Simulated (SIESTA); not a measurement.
The system is ScAl.

```xyz
2
Lattice="3.3703 0.0000 0.0000 0.0000 3.3703 0.0000 0.0000 0.0000 3.3703" Properties=species:S:1:pos:R:3 pbc="T T T"
Sc    1.6852    1.6852    1.6852
Al    0.0000    0.0000    0.0000
```

The cell comes from a database or a generator and needn't be the stable form of this composition.

```yaml
Program: SIESTA 5.4.2
Task: single point
Functional: PBE
Potentials_or_basis: PseudoDojo 0.4 standard (PBE files)
Basis: DZP (energy shift 0.002 Ry; radii capped at 9.5 bohr)
Grid_cutoff: 800 Ry
Energy_shift: 0.002 Ry
k_mesh: 8 × 8 × 8
Occupations: fermi-dirac, width 0.05 eV
Spin: no spin polarisation
```

On this cell: pressure 0.3 GPa; largest force zero by symmetry; band gap on the k mesh none (metal or under the smearing width).

The same run follows on a disturbed copy (atoms moved at random, drawn with an rms of 0.05 Å):

```xyz
2
Lattice="3.3703 0.0000 0.0000 0.0000 3.3703 0.0000 0.0000 0.0000 3.3703" Properties=species:S:1:pos:R:3 pbc="T T T"
Sc    1.7209    1.7063    1.6769
Al    0.0852   -0.0014   -0.0350
```

Q: What does the disturbed cell give?

A: The energy (extrapolated to zero smearing) moves by +4.6 meV/atom; pressure 0.4 GPa; largest force 0.303 eV/Å; band gap on the k mesh none (metal or under the smearing width).

Forces on the atoms (eV/Å):
```
Sc   0.247 -0.113 -0.134
Al  -0.247  0.113  0.135
```

Stress tensor (GPa, compression positive):
```
 0.33 -0.06 -0.07
-0.06  0.36  0.05
-0.07  0.05  0.37
```

Caveats: semicore shells carry a single zeta, which can move pressures by several GPa and volumes by a few percent; the basis of atomic orbitals isn't converged, which shifts pressures, moduli and gaps.

Run times: of two timed runs behind this (PBE single point; inputs of 2 atoms), the shorter took 2.4 min of wall time and the longer 2.6 min, on one thread of Arm Neoverse V1. Launch command of the longer: `siesta ScAl.fdf > ScAl.out 2>&1`. The hosts were shared, so the times are rough.
